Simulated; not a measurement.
Runs of the program on Ti3In. Symmetry: Pm-3m, No. 221, cubic system. Conventional cell: a = 4.156 Å, b = 4.156 Å, c = 4.156 Å, α = 90.00°, β = 90.00°, γ = 90.00°. In (site symmetry m-3m) is surrounded by 12 Ti at 2.94 Å. Ti (site symmetry 4/mmm) has 4 In at 2.94 Å and 8 Ti at 2.94 Å as nearest neighbours. The cell comes from a database or a generator and needn't be the stable form of this composition.

```csv
task,level,cutoff (eV),basis error allowed,pressure (GPa)
band structure,r2SCAN,204,0.002 eV/atom,(a)
band structure,LDA,204,0.002 eV/atom,-7.7
single point,PBEsol,220,0.001 eV/atom,-3.7
band structure,PBEsol,204,0.002 eV/atom,-3.7
```

Alike in all rows: potentials or basis all-electron LAPW, scalar-relativistic; no spin polarisation; cell as given; k mesh 7 × 7 × 7; smearing fermi-dirac 0.05 eV.

Problem. Fill in the values left out.

Solution. (a) -0.1.

Not every run made on this cell is shown here.

Cost: 4 timed runs behind this (inputs of 4 atoms) took 9.6 to 14 s of wall time each, on 2 threads of Arm Neoverse N1 or Arm Neoverse V2. The hosts were shared, so the times are rough. The program was a development build.
